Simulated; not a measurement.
# BiClO: properties at the relaxed cell

An exercise on one series of results from a longer session: the logs are not shown, and one member is left open.

Method: DFT PBEsol, scalar-relativistic, plane waves, PAW.

1 further run of the same task is left out (set aside as unsound or not needed). Runs told in other sessions of the task aren't counted.

## Starting point

The structure is tetragonal, space group P4/nmm (No. 129). Conventional cell: a = 3.879 Å, b = 3.879 Å, c = 7.364 Å, α = 90.00°, β = 90.00°, γ = 90.00°. Bi (site symmetry 4mm) has 4 O at 2.31 Å and 4 Cl at 3.04 Å in its first shell of neighbours. Cl (site symmetry 4mm) has 4 Bi at 3.04 Å in its first shell of neighbours. O (site symmetry -4m2) is surrounded by 4 Bi at 2.31 Å.

Structure file:

```cif
data_structure
_symmetry_space_group_name_H-M 'P4/nmm:1'
_symmetry_Int_Tables_number 129
_cell_length_a 3.8793
_cell_length_b 3.8793
_cell_length_c 7.3639
_cell_angle_alpha 90.000
_cell_angle_beta 90.000
_cell_angle_gamma 90.000
_cell_volume 110.82
loop_
_atom_site_label
_atom_site_type_symbol
_atom_site_symmetry_multiplicity
_atom_site_Wyckoff_symbol
_atom_site_fract_x
_atom_site_fract_y
_atom_site_fract_z
_atom_site_occupancy
Bi1 Bi 2 c 0.50000 0.00000 0.32869 1
Cl1 Cl 2 c 0.00000 0.50000 0.14951 1
O1 O 2 b 0.00000 0.00000 0.50000 1
```

It is the result of an earlier relaxation at this level (volume 18.47 Å³/atom; gap on the mesh: 2.57 eV).

The first run:

Input file input.yaml:

```yaml
crystal:
  lattice:
    - [3.8400734716, 0.0, 0.0]
    - [0.0, 3.8400734716, 0.0]
    - [0.0, 0.0, 7.2895294713]
  atoms:
    - { symbol: Bi, position: [0.5, 0.0, 0.3286935118] }
    - { symbol: Bi, position: [0.0, 0.5, 0.6713064882] }
    - { symbol: Cl, position: [0.0, 0.5, 0.149513768] }
    - { symbol: Cl, position: [0.5, 0.0, 0.850486232] }
    - { symbol: O, position: [0.0, 0.0, 0.5] }
    - { symbol: O, position: [0.5, 0.5, 0.5] }
basis:
  ecutwfc: 420
kpoints:
  mp_grid: { grid: [6, 6, 4] }
hamiltonian:
  xc: pbesol
scf:
  occupations: { method: gaussian, width: 0.02 }
output:
  forces: true
  stress: true
  eigenvalues: true
relax:
  adjacent_minimum: "off"
  f_tol: 0.01
  max_steps: 30
  cell: { stress_tol: 0.1, fix: [volume] }
```

Launch:

```console
$ dft run input.yaml --threads 1 --pin off --max-ram 2560MiB --backend cpu --events-out ev --progress --plain --runs-dir out
```

Steps of the session up to this table: The cell scaled to 0.97 of its volume; Point at V/V0 = 1.03; Volume × 0.94; Volume × 1.06; Point at V/V0 = 0.91; Point at V/V0 = 1.10; Point at V/V0 = 0.88.

One of the session's tables, all rows but one given; the rest of the session is left out.

It belongs to the step «Fit of the equation of state». 

```
volume (Å³/atom)  energy above the lowest point (meV/atom)  pressure (GPa)  gap on the mesh (eV)
          16.253                                      62.9           11.23                  2.71
          16.807                                      31.3            7.21                  2.68
          17.361                                      12.1            4.02                  2.64
          17.915                                       2.6            1.63                  2.60
          18.470                                       0.0            0.03                  2.57
          19.024                                         ?               ?                     ?
          19.578                                       4.6           -1.06                  2.57
          20.316                                       8.9           -0.84                  2.64
```

**Question.** Estimate the row for volume (Å³/atom) = 19.024.

Worked estimate for «energy above the lowest point (meV/atom)». A straight line through the neighbours (18.470, 0.0) and (19.578, 4.6) gives 0.0 + (4.6 − 0.0) × (19.024 − 18.470) / (19.578 − 18.470) = 2.3; a parabola fitted to 4 rows on both sides gives 1.6.

The run gave: energy above the lowest point (meV/atom): 1.5; pressure (GPa): -0.84; gap on the mesh (eV): 2.56. In «energy above the lowest point (meV/atom)» the line misses by +0.8 and the parabola by +0.1.

Caveats from the session: Layers here are held mostly by dispersion, which this level lacks, so their spacing and the stiffness across them are unreliable there.
